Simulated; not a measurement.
# RbSbF6: normal modes, part 2 of 3

The task, for RbSbF6: relax the cell and compute the harmonic modes.

DFT PBE, scalar-relativistic, plane waves, PAW.

## Step 3: Full relaxation

input.yaml reads:

```yaml
crystal:
  lattice:
    - [3.7745633417, 2.1792451614, 2.5431962654]
    - [-3.7745633417, 2.1792451614, 2.5431962654]
    - [0.0, -4.3584903228, 2.5431962654]
  atoms:
    - { symbol: Rb, position: [0.5, 0.5, 0.5] }
    - { symbol: Sb, position: [0.0, 0.0, 0.0] }
    - { symbol: F, position: [0.20261545, 0.31607388, 0.92236736] }
    - { symbol: F, position: [0.31607388, 0.92236736, 0.20261545] }
    - { symbol: F, position: [0.07763264, 0.79738455, 0.68392612] }
    - { symbol: F, position: [0.68392612, 0.07763264, 0.79738455] }
    - { symbol: F, position: [0.79738455, 0.68392612, 0.07763264] }
    - { symbol: F, position: [0.92236736, 0.20261545, 0.31607388] }
basis:
  ecutwfc: 420
kpoints:
  mp_grid: { grid: [6, 6, 6] }
hamiltonian:
  xc: pbe
scf:
  occupations: { method: gaussian, width: 0.02 }
output:
  forces: true
  stress: true
  eigenvalues: true
  write_density: true
  write_potential: true
  elf: true
  volumetric_format: npy
relax:
  adjacent_minimum: "off"
  f_tol: 0.005
  max_steps: 80
  cell: { stress_tol: 0.05 }
```

The run is started by

```console
$ dft run input.yaml --threads 2 --pin off --max-ram 5120MiB --backend cpu --events-out ev --progress --plain --runs-dir out
```

What it wrote:

```text
Warning: RAYON_NUM_THREADS=2 ignored (pool sized by the plan → 2); use --threads N
[... 10 set-up lines as earlier in the session ...]
Crystal: 8 atoms, lattice volume = 125.517 Å³
Basis set: ecut = 420 eV, 2451 PW (Γ), exchange–correlation on 72×72×72 points (8 copies of the dense FFT grid, shifted against one another)
Bands: 41, of which v1, the nominal top of the filled ones, is band 33 counted from 1 (32 counted from 0)
[... 2 set-up lines as earlier in the session ...]
k-points: 40 of 216
[... 10 set-up lines as earlier in the session ...]
SCF iter   1: F=—  HF=-14605.590294 eV  |F-HF|=—  |Δ(HF+E_count)|=         —  Δρ=7.89e-4  dr2=1.81e-4  ethr=1.77e-3  ⟨swp⟩=7.0  Hψ=7503  notcnv=0  defer=3
preconditioner: auto → Resta (q_TF=auto, 2.451 Å⁻¹)  ε∞=2.7  [insulator: Δε(μ)=5.402 eV  Ē_g=20.853 eV  σ=0.020 eV  W_gap=1.00  n_scr=24 (ndim 8)  ℏωp=26.9 eV  f_vac=0.147  D(μ)=0.00/eV (n_scr^D=0)  ε∞_Penn≈2.7]
SCF iter   2: F=—  HF=-14605.592653 eV  |F-HF|=—  |Δ(HF+E_count)|=   2.36e-3  Δρ=4.32e-4  dr2=1.15e-4  ethr=2.74e-7  ⟨swp⟩=3.0  Hψ=4361  notcnv=0  defer=94
SCF iter   3: F=—  HF=-14605.592841 eV  |F-HF|=—  |Δ(HF+E_count)|=   1.89e-4  Δρ=2.00e-4  dr2=1.67e-5  ethr=1.74e-7  ⟨swp⟩=2.0  Hψ=2306  notcnv=0  defer=94
SCF iter   4: F=—  HF=-14605.592953 eV  |F-HF|=—  |Δ(HF+E_count)|=   1.12e-4  Δρ=6.26e-5  dr2=2.89e-6  ethr=2.53e-8  ⟨swp⟩=2.0  Hψ=2354  notcnv=0  defer=94
SCF iter   5: F=—  HF=-14605.592959 eV  |F-HF|=—  |Δ(HF+E_count)|=   5.50e-6  Δρ=1.90e-5  dr2=3.61e-7  ethr=4.38e-9  ⟨swp⟩=2.1  Hψ=2434  notcnv=0  defer=94
SCF iter   6: F=-14605.592959 eV  HF=-14605.592959 eV  |F-HF|=1.35e-10  |Δ(HF+E_count)|=   1.83e-7  Δρ=4.36e-6  dr2=1.98e-8  ethr=1.52e-10  ⟨swp⟩=14.7  Hψ=12342  notcnv=0
SCF 1 converged in 6 iterations: F = -14605.592959 eV  dr2 = 1.98e-8
relax step   1: F+E_penalty+E_count = -14605.59295872 eV  Δ(F+E_penalty+E_count) = +0.000e0 eV  max|allowed force component| = 4.071e-1 eV/Å  Δτ_max = 0.0000 Å  P = +5.073 GPa  Ω = 125.517 Å³  (6 SCF iters, dr2 threshold 1.00e-7 eV, accepted)
Crystal: 8 atoms, lattice volume = 143.071 Å³
Basis set: ecut = 420 eV, 2793 PW (Γ), exchange–correlation on 72×72×72 points (8 copies of the dense FFT grid, shifted against one another)
Initial density: handed on by an earlier stage of this run
Initial wavefunctions: those handed on with the density
iter 1 solved again at ethr=2.11e-4 eV; its pass at ethr=3.10e-3 eV (dr2=1.39e-1 eV) is discarded
SCF iter   1: F=—  HF=-14605.648882 eV  |F-HF|=—  |Δ(HF+E_count)|=         —  Δρ=1.76e-2  dr2=1.38e-1  ethr=2.11e-4  ⟨swp⟩=2.0  Hψ=8540  notcnv=0
preconditioner: auto → Resta (q_TF=auto, 2.398 Å⁻¹)  ε∞=2.5  [insulator: Δε(μ)=5.310 eV  Ē_g=20.351 eV  σ=0.020 eV  W_gap=1.00  n_scr=26 (ndim 8)  ℏωp=25.2 eV  f_vac=0.239  D(μ)=0.00/eV (n_scr^D=0)  ε∞_Penn≈2.5]
SCF iter   2: F=—  HF=-14605.623741 eV  |F-HF|=—  |Δ(HF+E_count)|=   2.51e-2  Δρ=8.80e-3  dr2=3.83e-2  ethr=2.09e-4  ⟨swp⟩=3.1  Hψ=3398  notcnv=0
SCF iter   3: F=—  HF=-14605.617943 eV  |F-HF|=—  |Δ(HF+E_count)|=   5.80e-3  Δρ=2.74e-3  dr2=7.75e-3  ethr=5.80e-5  ⟨swp⟩=3.6  Hψ=3355  notcnv=0  defer=119
SCF iter   4: F=—  HF=-14605.615891 eV  |F-HF|=—  |Δ(HF+E_count)|=   2.05e-3  Δρ=6.92e-4  dr2=7.26e-4  ethr=1.17e-5  ⟨swp⟩=2.5  Hψ=2484  notcnv=0  defer=119
SCF iter   5: F=—  HF=-14605.615936 eV  |F-HF|=—  |Δ(HF+E_count)|=   4.47e-5  Δρ=1.87e-4  dr2=3.92e-5  ethr=1.10e-6  ⟨swp⟩=3.0  Hψ=2955  notcnv=0  defer=119
SCF iter   6: F=—  HF=-14605.615947 eV  |F-HF|=—  |Δ(HF+E_count)|=   1.14e-5  Δρ=2.86e-5  dr2=1.06e-6  ethr=5.94e-8  ⟨swp⟩=2.0  Hψ=2546  notcnv=0  defer=119
SCF iter   7: F=-14605.615948 eV  HF=-14605.615948 eV  |F-HF|=3.72e-8  |Δ(HF+E_count)|=   1.17e-6  Δρ=4.69e-6  dr2=2.39e-8  ethr=1.21e-9  ⟨swp⟩=15.6  Hψ=13416  notcnv=0
SCF 2 converged in 7 iterations: F = -14605.615948 eV  dr2 = 2.39e-8
relax step   2: F+E_penalty+E_count = -14605.61594847 eV  Δ(F+E_penalty+E_count) = -2.299e-2 eV  max|allowed force component| = 2.156e-1 eV/Å  Δτ_max = 0.0697 Å  P = -0.519 GPa  Ω = 143.071 Å³  energy of the carried Pulay correction = -5.984e-2 eV  (7 SCF iters, dr2 threshold 8.00e-7 eV, accepted)
Crystal: 8 atoms, lattice volume = 136.714 Å³
Basis set: ecut = 420 eV, 2679 PW (Γ), exchange–correlation on 72×72×72 points (8 copies of the dense FFT grid, shifted against one another)
iter 1 solved again at ethr=3.20e-5 eV; its pass at ethr=3.10e-3 eV (dr2=2.11e-2 eV) is discarded
SCF iter   1: F=—  HF=-14605.677926 eV  |F-HF|=—  |Δ(HF+E_count)|=         —  Δρ=8.43e-3  dr2=2.08e-2  ethr=3.20e-5  ⟨swp⟩=2.9  Hψ=7950  notcnv=0
preconditioner: auto → Resta (q_TF=auto, 2.416 Å⁻¹)  ε∞=2.6  [insulator: Δε(μ)=5.065 eV  Ē_g=20.436 eV  σ=0.020 eV  W_gap=1.00  n_scr=26 (ndim 8)  ℏωp=25.8 eV  f_vac=0.190  D(μ)=0.00/eV (n_scr^D=0)  ε∞_Penn≈2.6]
SCF iter   2: F=—  HF=-14605.676216 eV  |F-HF|=—  |Δ(HF+E_count)|=   1.71e-3  Δρ=4.08e-3  dr2=4.88e-3  ethr=3.15e-5  ⟨swp⟩=3.2  Hψ=2821  notcnv=0
SCF iter   3: F=—  HF=-14605.676267 eV  |F-HF|=—  |Δ(HF+E_count)|=   5.12e-5  Δρ=1.25e-3  dr2=1.03e-3  ethr=7.39e-6  ⟨swp⟩=3.0  Hψ=2860  notcnv=0
SCF iter   4: F=—  HF=-14605.676064 eV  |F-HF|=—  |Δ(HF+E_count)|=   2.03e-4  Δρ=2.47e-4  dr2=8.08e-5  ethr=1.56e-6  ⟨swp⟩=2.1  Hψ=2521  notcnv=0
SCF iter   5: F=—  HF=-14605.675993 eV  |F-HF|=—  |Δ(HF+E_count)|=   7.14e-5  Δρ=5.29e-5  dr2=2.83e-6  ethr=1.22e-7  ⟨swp⟩=2.4  Hψ=3092  notcnv=0  defer=5
SCF iter   6: F=-14605.675994 eV  HF=-14605.675994 eV  |F-HF|=3.77e-8  |Δ(HF+E_count)|=   9.58e-7  Δρ=9.22e-6  dr2=1.09e-7  ethr=1.21e-9  ⟨swp⟩=13.8  Hψ=13798  notcnv=0
SCF 3 converged in 6 iterations: F = -14605.675994 eV  dr2 = 1.09e-7
relax step   3: F+E_penalty+E_count = -14605.67599364 eV  Δ(F+E_penalty+E_count) = -6.005e-2 eV  max|allowed force component| = 8.629e-2 eV/Å  Δτ_max = 0.0324 Å  P = +0.376 GPa  Ω = 136.714 Å³  energy of the carried Pulay correction = -3.909e-2 eV  (6 SCF iters, dr2 threshold 8.00e-7 eV, accepted)
[... from here on, the SCF cycles and remarks between the steps are left out ...]
relax step   4: F+E_penalty+E_count = -14605.67963897 eV  Δ(F+E_penalty+E_count) = -3.645e-3 eV  max|allowed force component| = 1.723e-2 eV/Å  Δτ_max = 0.0146 Å  P = +0.076 GPa  Ω = 136.456 Å³  energy of the carried Pulay correction = -3.822e-2 eV  (5 SCF iters, dr2 threshold 5.05e-7 eV, accepted)
relax step   5: F+E_penalty+E_count = -14605.68094093 eV  Δ(F+E_penalty+E_count) = -1.302e-3 eV  max|allowed force component| = 1.308e-2 eV/Å  Δτ_max = 0.0367 Å  P = +0.133 GPa  Ω = 136.571 Å³  energy of the carried Pulay correction = -3.861e-2 eV  (7 SCF iters, dr2 threshold 2.65e-8 eV, accepted)
relax step   6: F+E_penalty+E_count = -14605.68006856 eV  Δ(F+E_penalty+E_count) = +8.724e-4 eV  max|allowed force component| = 8.299e-4 eV/Å  Δτ_max = 0.0079 Å  P = +0.000 GPa  Ω = 136.887 Å³  energy of the carried Pulay correction = -3.967e-2 eV  (5 SCF iters, dr2 threshold 7.90e-8 eV, accepted)
relax step   7: F+E_penalty+E_count = -14605.74972308 eV  Δ(F+E_penalty+E_count) = -6.965e-2 eV  max|allowed force component| = 2.391e-3 eV/Å  Δτ_max = 0.0000 Å  P = +0.929 GPa  Ω = 136.887 Å³  stress off target by 9.36e-1 GPa  SCF on the basis re-selected at this cell (its energy is not comparable with the rows above)  (7 SCF iters)
relax step   8: F+E_penalty+E_count = -14605.75090149 eV  Δ(F+E_penalty+E_count) = -1.178e-3 eV  max|allowed force component| = 2.653e-2 eV/Å  Δτ_max = 0.0432 Å  P = +0.321 GPa  Ω = 141.222 Å³  energy of the carried Pulay correction = -1.683e-2 eV  (6 SCF iters, dr2 threshold 8.00e-7 eV, accepted)
relax step   9: F+E_penalty+E_count = -14605.73793724 eV  Δ(F+E_penalty+E_count) = +1.296e-2 eV  max|allowed force component| = 1.055e-2 eV/Å  Δτ_max = 0.0354 Å  P = +0.004 GPa  Ω = 144.917 Å³  energy of the carried Pulay correction = -3.481e-2 eV  (6 SCF iters, dr2 threshold 4.79e-7 eV, accepted)
relax step  10: F+E_penalty+E_count = -14605.73640940 eV  Δ(F+E_penalty+E_count) = +1.528e-3 eV  max|allowed force component| = 1.753e-2 eV/Å  Δτ_max = 0.0130 Å  P = -0.091 GPa  Ω = 145.233 Å³  energy of the carried Pulay correction = -3.653e-2 eV  (6 SCF iters, dr2 threshold 2.37e-8 eV, accepted)
relax step  11: F+E_penalty+E_count = -14605.73733569 eV  Δ(F+E_penalty+E_count) = -9.263e-4 eV  max|allowed force component| = 9.588e-3 eV/Å  Δτ_max = 0.0042 Å  P = +0.055 GPa  Ω = 145.075 Å³  energy of the carried Pulay correction = -3.567e-2 eV  (5 SCF iters, dr2 threshold 2.87e-8 eV, accepted)
relax step  12: F+E_penalty+E_count = -14605.73701126 eV  Δ(F+E_penalty+E_count) = +3.244e-4 eV  max|allowed force component| = 2.877e-4 eV/Å  Δτ_max = 0.0029 Å  P = -0.000 GPa  Ω = 145.140 Å³  energy of the carried Pulay correction = -3.602e-2 eV  (5 SCF iters, dr2 threshold 7.67e-9 eV, accepted)
relax step  13: F+E_penalty+E_count = -14605.77725192 eV  Δ(F+E_penalty+E_count) = -4.024e-2 eV  max|allowed force component| = 1.213e-3 eV/Å  Δτ_max = 0.0000 Å  P = +0.163 GPa  Ω = 145.140 Å³  stress off target by 1.66e-1 GPa  SCF on the basis re-selected at this cell (its energy is not comparable with the rows above)  (6 SCF iters)
relax step  14: F+E_penalty+E_count = -14605.77330023 eV  Δ(F+E_penalty+E_count) = +3.952e-3 eV  max|allowed force component| = 1.193e-3 eV/Å  Δτ_max = 0.0127 Å  P = +0.036 GPa  Ω = 146.599 Å³  energy of the carried Pulay correction = -4.930e-3 eV  (6 SCF iters, dr2 threshold 6.92e-8 eV, accepted)
relax step  15: F+E_penalty+E_count = -14605.77123946 eV  Δ(F+E_penalty+E_count) = +2.061e-3 eV  max|allowed force component| = 4.962e-3 eV/Å  Δτ_max = 0.0160 Å  P = -0.027 GPa  Ω = 147.215 Å³  energy of the carried Pulay correction = -7.143e-3 eV  (8 SCF iters, accepted)
relax step  16: F+E_penalty+E_count = -14605.77088182 eV  Δ(F+E_penalty+E_count) = +3.576e-4 eV  max|allowed force component| = 2.919e-3 eV/Å  Δτ_max = 0.0068 Å  P = -0.020 GPa  Ω = 147.319 Å³  energy of the carried Pulay correction = -7.523e-3 eV  (7 SCF iters, accepted)
relax step  17: F+E_penalty+E_count = -14605.77083335 eV  Δ(F+E_penalty+E_count) = +4.847e-5 eV  max|allowed force component| = 4.956e-4 eV/Å  Δτ_max = 0.0053 Å  P = -0.005 GPa  Ω = 147.334 Å³  energy of the carried Pulay correction = -7.581e-3 eV  (7 SCF iters, accepted)
iter 1 solved again at ethr=4.41e-7 eV; its pass at ethr=3.10e-3 eV (dr2=2.91e-4 eV) is discarded
SCF iter   1: F=—  HF=-14605.777716 eV  |F-HF|=—  |Δ(HF+E_count)|=         —  Δρ=1.66e-4  dr2=4.88e-6  ethr=4.41e-7  ⟨swp⟩=3.2  Hψ=11922  notcnv=0
SCF iter   2: F=—  HF=-14605.778398 eV  |F-HF|=—  |Δ(HF+E_count)|=   6.82e-4  Δρ=7.39e-5  dr2=1.21e-6  ethr=7.40e-9  ⟨swp⟩=2.0  Hψ=2717  notcnv=0
SCF iter   3: F=—  HF=-14605.778494 eV  |F-HF|=—  |Δ(HF+E_count)|=   9.61e-5  Δρ=2.98e-5  dr2=1.33e-7  ethr=1.83e-9  ⟨swp⟩=2.4  Hψ=2337  notcnv=0
SCF iter   4: F=—  HF=-14605.778509 eV  |F-HF|=—  |Δ(HF+E_count)|=   1.49e-5  Δρ=1.31e-6  dr2=1.06e-9  ethr=2.02e-10  ⟨swp⟩=2.0  Hψ=2720  notcnv=0
SCF iter   5: F=-14605.778509 eV  HF=-14605.778509 eV  |F-HF|=1.02e-10  |Δ(HF+E_count)|=   1.96e-9  Δρ=2.36e-7  dr2=5.64e-11  ethr=1.00e-12  ⟨swp⟩=7.5  Hψ=9373  notcnv=0
SCF 18 converged in 5 iterations: F = -14605.778509 eV  dr2 = 5.64e-11
relax step  18: F+E_penalty+E_count = -14605.77850876 eV  Δ(F+E_penalty+E_count) = -7.675e-3 eV  max|allowed force component| = 6.670e-4 eV/Å  Δτ_max = 0.0000 Å  P = +0.020 GPa  Ω = 147.334 Å³  stress off target by 2.12e-2 GPa  SCF on the basis re-selected at this cell (its energy is not comparable with the rows above)  (5 SCF iters)
basis re-selected at this cell: Δ(F+E_penalty+E_count) = -7.675e-3 eV, ΔP = +0.025 GPa vs the last step (what re-selecting the basis moved, of the pressure what is left beyond the Pulay correction that the steps carried, after the strain that the cell walked since its last selection, with what the two solves' SCF thresholds leave and, on support functions, any second-order correction that the steps lacked; it is no measure of the basis error at this ecutwfc). This SCF's stress stands 2.12e-2 GPa from its target on what of the cell is left free (relax.cell.stress_tol is 5.00e-2 GPa) and its largest allowed force component is 6.67e-4 eV/Å (relax.f_tol is 5.00e-3 eV/Å): within both
SCF converged after 5 iterations
Free energy (F): -14605.778509 eV
Harris-Foulkes:  -14605.778509 eV  (|F-HF|=1.02e-10)
Internal energy: -14605.778509 eV  (E = F + TS)
E sigma→0 (E₀):  -14605.778509 eV
Fermi energy:    2.060449 eV
--- Per-component energies (eV) ---
  E_band       = -674.892441
  E_kinetic    = 1637.331564
  E_local      = -7348.635835  (includes V_loc(G=0)·N_el)
  E_nonlocal   = 985.159490
  E_hartree    = 2920.311891
  E_xc         = -745.534316
  E_vxc        = -844.074713  (∫ρ·V_xc dr)
  E_paw        = -8406.723184  (= ΣΔE_a)
  E_vpaw       = -945.309176  (= ΣTr[D̂ρ^β])
  E_aug_tail   = 0.012242  (compensation charges beyond the density's cutoff)
  E_ewald      = -3647.700361
  E_smearing   = -0.000000  (= −TS)
  E_closure    = 0.000000  (closes the sum)
  Σ components = -14605.778509   (vs F -14605.778509, Δ=0.00e0)
--- Forces (eV/Å), atoms counted from 1 ---
  atom   1  Rb     0.00000000    -0.00000000    -0.00000000
  atom   2  Sb     0.00000000     0.00000000     0.00000000
  atom   3  F      0.00021220    -0.00064764    -0.00048651
  atom   4  F     -0.00066697     0.00014005    -0.00048651
  atom   5  F     -0.00045477    -0.00050759     0.00048651
  atom   6  F      0.00066697    -0.00014005     0.00048651
  atom   7  F     -0.00021220     0.00064764     0.00048651
  atom   8  F      0.00045477     0.00050759    -0.00048651
  max |Σ_I F_I| component: 1.19e-18 eV/Å
--- Stress (GPa, compression-positive) ---
        0.021155       0.000000      -0.000000
       -0.000000       0.021155       0.000000
       -0.000000       0.000000       0.018926
  P = ⅓ Tr σ = 0.0204 GPa (0.204 kbar)
--- Band table (eV; the first three rows and the last of 40) ---
  k-point 0: bands = ["-27.7083", "-27.7083", "-27.2675", "-27.2675", "-27.2675", "-22.3390", "-21.3690", "-20.5516", "-20.5252", "-20.5252", "-19.6858", "-19.6858", "-7.0973", "-6.4454", "-6.4158", "-6.4158", "-3.7127", "-3.6651", "-3.6651", "-2.1089", "-2.1089", "-1.8644", "-1.6198", "-1.6198", "-1.2950", "-1.2375", "-1.2375", "-1.2005", "-0.9294", "-0.9294", "-0.7386", "-0.7386", "-0.3869", "4.5078", "9.1874", "10.3739", "10.3739", "10.8097", "10.9279", "10.9279", "12.2534"]
  k-point 1: bands = ["-27.7085", "-27.7083", "-27.2676", "-27.2675", "-27.2675", "-22.3359", "-21.3664", "-20.5574", "-20.5296", "-20.5200", "-19.6913", "-19.6834", "-7.1152", "-6.4495", "-6.4120", "-6.3696", "-3.7421", "-3.6915", "-3.6822", "-2.0928", "-2.0460", "-1.8601", "-1.6468", "-1.5996", "-1.2782", "-1.2660", "-1.2243", "-1.2042", "-1.0207", "-0.9297", "-0.7239", "-0.6938", "-0.4103", "4.6625", "9.0547", "10.1950", "10.2690", "10.6921", "11.0710", "11.3155", "12.2949"]
  k-point 2: bands = ["-27.7087", "-27.7083", "-27.2676", "-27.2675", "-27.2675", "-22.3297", "-21.3610", "-20.5739", "-20.5334", "-20.5092", "-19.7024", "-19.6786", "-7.1464", "-6.4583", "-6.4043", "-6.2787", "-3.8106", "-3.7317", "-3.7159", "-2.0935", "-1.9042", "-1.8325", "-1.6303", "-1.5595", "-1.4031", "-1.3148", "-1.2060", "-1.1791", "-1.1153", "-0.9292", "-0.7025", "-0.6258", "-0.4624", "4.9892", "8.7320", "9.9508", "10.2470", "10.7240", "11.2356", "11.7726", "12.3067"]
  k-point 39: bands = ["-27.7091", "-27.7091", "-27.2675", "-27.2674", "-27.2674", "-22.3180", "-21.3026", "-20.6035", "-20.5139", "-20.5139", "-19.7301", "-19.7301", "-6.9954", "-6.4939", "-6.4076", "-6.4076", "-3.8906", "-3.6086", "-3.6086", "-2.0051", "-1.8237", "-1.8237", "-1.5862", "-1.5862", "-1.5108", "-1.5108", "-1.4173", "-1.0928", "-1.0928", "-0.7947", "-0.7525", "-0.5787", "-0.5787", "5.3825", "9.6793", "9.8504", "9.8504", "11.5376", "11.8655", "11.8655", "11.9117"]
--- Relaxed structure (15 steps of the walk, 15 accepted, 3 SCFs on fresh bases) ---
  F+E_penalty+E_count = -14605.77850876 eV   max|allowed force component| = 6.670e-4 eV/Å   (the final SCF, on the basis selected at the relaxed cell)
  cell:  # Å, volume = 147.3344 Å³
    - [3.979412113719634, 2.2975146550724883, 2.6858125854064316]
    - [-3.979412113719634, 2.2975146550724883, 2.6858125854064316]
    - [-2.1927930242974005e-17, -4.595029310144977, 2.6858125854064316]
  atoms:
    - { symbol: Rb, position: [0.49999999999999994, 0.49999999999999994, 0.49999999999999994] }
    - { symbol: Sb, position: [4.092985397550608e-19, 2.5849801290550366e-19, -4.994355179019254e-19] }
    - { symbol: F, position: [0.22485641891416244, 0.2797201160978896, 0.9178498217116048] }
    - { symbol: F, position: [0.2797201160978897, 0.9178498217116047, 0.22485641891416247] }
    - { symbol: F, position: [0.08215017828839521, 0.7751435810858375, 0.7202798839021105] }
    - { symbol: F, position: [0.7202798839021103, 0.08215017828839538, 0.7751435810858375] }
    - { symbol: F, position: [0.7751435810858376, 0.7202798839021105, 0.08215017828839538] }
    - { symbol: F, position: [0.9178498217116048, 0.22485641891416253, 0.2797201160978895] }
```

Wall time 2.3 min (2 threads of AMD EPYC 7R43 (Zen 3), shared host); peak memory 0.59 GiB.

The steps of the relaxation:

| step | energy from step 1 (eV/cell) | largest force component (eV/Å) | pressure (GPa) | volume (Å³) |
| --- | --- | --- | --- | --- |
| 1 | 0.0000 | 0.4071 | 5.07 | 125.52 |
| 2 | -0.0230 | 0.2156 | -0.52 | 143.07 |
| 3 | -0.0830 | 0.0863 | 0.38 | 136.71 |
| 4 | -0.0867 | 0.0172 | 0.08 | 136.46 |
| 5 | -0.0880 | 0.0131 | 0.13 | 136.57 |
| 6 | -0.0871 | 0.0008 | 0.00 | 136.89 |
| 7 | -0.1568 | 0.0024 | 0.93 | 136.89 |
| 8 | -0.1579 | 0.0265 | 0.32 | 141.22 |
| 9 | -0.1450 | 0.0106 | 0.00 | 144.92 |
| 10 | -0.1434 | 0.0175 | -0.09 | 145.23 |
| 11 | -0.1444 | 0.0096 | 0.05 | 145.08 |
| 12 | -0.1441 | 0.0003 | 0.00 | 145.14 |
| 13 | -0.1843 | 0.0012 | 0.16 | 145.14 |
| 14 | -0.1803 | 0.0012 | 0.04 | 146.60 |
| 15 | -0.1783 | 0.0050 | -0.03 | 147.22 |
| 16 | -0.1779 | 0.0029 | -0.02 | 147.32 |
| 17 | -0.1779 | 0.0005 | 0.00 | 147.33 |
| 18 | -0.1856 | 0.0007 | 0.02 | 147.33 |

Step 1 is the start. Steps 7, 13, 18 each repeat the geometry before them on a plane-wave basis chosen anew, so the energy can jump there without any move. The walk judges its steps with a correction for the finite basis (Pulay term) that this column leaves out, so accepted steps can climb here and lower ones be refused.

Lengths and angles in the start's conventional setting:

|  | before | after | change |
| --- | --- | --- | --- |
| a (Å) | 7.549 | 7.959 | +5.4 % |
| b (Å) | 7.549 | 7.959 | +5.4 % |
| c (Å) | 7.630 | 8.057 | +5.6 % |
| volume (Å³/atom) | 15.69 | 18.42 | +17.4 % |
| shortest distance (Å) | 1.897 | 1.923 | +1.3 % |
| space group (0.01 Å) | R-3 | R-3 | same |

The run keeps the 6 symmetry operations of the start, so it could not have lowered the symmetry.

Axes a, b and c in the maps are those of this run's conventional cell (a, b, c = 7.959, 7.959, 8.057 Å).

Density in a lattice plane of the grid's cell (edges 7.96 and 8.06 Å, at 0.000 of the third edge), which holds Rb and Sb.

Values in e/Å³, 12 rows by 12 columns:
```
 2.33  0.63  0.24  0.06  0.02  0.06  0.08  0.02  0.03  0.34  0.98  0.75
 0.14  0.20  0.25  0.07  0.04  0.33  0.54  0.09  0.04  0.53  1.67  0.34
 0.03  0.04  0.05  0.02  0.03  0.22  0.34  0.07  0.02  0.08  0.16  0.06
 0.14  0.07  0.02  0.01  0.01  0.03  0.04  0.02  0.01  0.01  0.02  0.07
 1.72  0.78  0.07  0.01  0.02  0.01  0.01  0.02  0.03  0.02  0.07  0.78
 0.88  1.75  0.15  0.02  0.04  0.03  0.01  0.03  0.04  0.02  0.15  1.75
 1.72  0.78  0.07  0.02  0.03  0.02  0.01  0.01  0.02  0.01  0.07  0.78
 0.14  0.07  0.02  0.01  0.01  0.02  0.04  0.03  0.01  0.01  0.02  0.07
 0.03  0.06  0.16  0.08  0.02  0.07  0.34  0.22  0.03  0.02  0.05  0.04
 0.14  0.34  1.67  0.53  0.04  0.09  0.54  0.33  0.04  0.07  0.25  0.20
 2.33  0.75  0.98  0.34  0.03  0.02  0.08  0.06  0.02  0.06  0.24  0.63
23.58  2.46  0.19  0.05  0.01  0.01  0.01  0.01  0.01  0.05  0.19  2.46
```
Columns run along the first of these edges and rows up along the second, over one cell in 12 and 12 even steps from the bottom left corner. Atoms in the plane (fractional): Rb at (1.00, 0.50), Sb at (0.00, 0.00).

ELF in the same plane.

Values, 12 rows by 12 columns:
```
0.15 0.20 0.29 0.11 0.01 0.19 0.27 0.04 0.06 0.64 0.69 0.24
0.09 0.18 0.48 0.18 0.04 0.62 0.71 0.26 0.04 0.75 0.81 0.38
0.01 0.04 0.17 0.03 0.06 0.60 0.68 0.25 0.01 0.32 0.51 0.11
0.42 0.17 0.01 0.00 0.01 0.08 0.12 0.01 0.01 0.00 0.01 0.15
0.84 0.86 0.26 0.00 0.00 0.00 0.00 0.03 0.05 0.01 0.23 0.86
0.00 0.84 0.45 0.01 0.02 0.02 0.00 0.02 0.02 0.01 0.45 0.84
0.84 0.86 0.23 0.01 0.05 0.03 0.00 0.00 0.00 0.00 0.26 0.86
0.42 0.15 0.01 0.00 0.01 0.01 0.12 0.08 0.01 0.00 0.01 0.17
0.01 0.11 0.51 0.32 0.01 0.25 0.68 0.60 0.06 0.03 0.17 0.04
0.09 0.38 0.81 0.75 0.04 0.26 0.71 0.62 0.04 0.18 0.48 0.18
0.15 0.24 0.69 0.64 0.06 0.04 0.27 0.19 0.01 0.11 0.29 0.20
0.00 0.14 0.11 0.04 0.01 0.00 0.00 0.00 0.01 0.04 0.11 0.14
```
Columns run along the first of these edges and rows up along the second, over one cell in 12 and 12 even steps from the bottom left corner. Atoms in the plane (fractional): Rb at (1.00, 0.50), Sb at (0.00, 0.00).

Both are smooth fields of the valence electrons: close to the nuclei they are not physical.

The highest ELF values outside the cores: 0.84 beside F, off the lines to its neighbours, 0.6 Å from F.

(Continued in part 3 of 3.)
